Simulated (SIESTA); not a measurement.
TaRu under changes of volume

One of the cells (16.185 Å³/atom); the others are scaled copies at fixed shape and fractional positions:

```
Ta Ru
1.0
     3.18700    0.00000    0.00000
     0.00000    3.18700    0.00000
     0.00000    0.00000    3.18700
Ta Ru
1 1
Cartesian
  1.5935 1.5935 1.5935
  0.0000 0.0000 0.0000
```

```yaml
Program: SIESTA 5.4.2
Functional: LDA
Potentials_or_basis: PseudoDojo 0.4 standard (LDA files)
Basis: DZP (energy shift 0.003 Ry; two zetas on semicore shells)
Grid_cutoff: 800 Ry
Energy_shift: 0.003 Ry
k_mesh: 8 × 8 × 8
Occupations: fermi-dirac, width 0.05 eV
Spin: no spin polarisation
```

```csv
volume (Å³/atom),energy over the lowest point (meV/atom),pressure (GPa)
15.214,0.00,0.9
15.538,4.51,-5.1
15.861,?,?
16.185,46.52,-15.2
16.509,81.75,-19.4
16.833,125.08,-23.2
17.156,175.65,-26.7
```

Problem. What does the run at 15.861 Å³/atom give?

Solution. Energy over the lowest point 20.44 meV/atom; pressure -10.4 GPa.

Worked out: A Birch-Murnaghan fit of order 3 (a polynomial in V^(-2/3)) to the other rows has its minimum at 15.25 Å³/atom with B0 = V·E''(V) = 292 GPa and B' = 4.3. It gives 20.40 meV/atom at 15.861 Å³/atom, against the run's 20.44, and -dE/dV = -10.5 GPa, against -10.4.

Energies are extrapolated to zero smearing.

Caveats: short orbitals over semicore shells can move pressures by several GPa; the basis of atomic orbitals isn't converged, which shifts pressures, moduli and gaps.

Cost: 7 timed runs behind this (LDA single point; inputs of 2 atoms) took 89 s to 1.8 min of wall time each (median 92 s), on one thread of Arm Neoverse V1. Launch command of the longest: `siesta < TaRu.fdf > TaRu.out 2>&1`. The hosts were shared, so the times are rough.
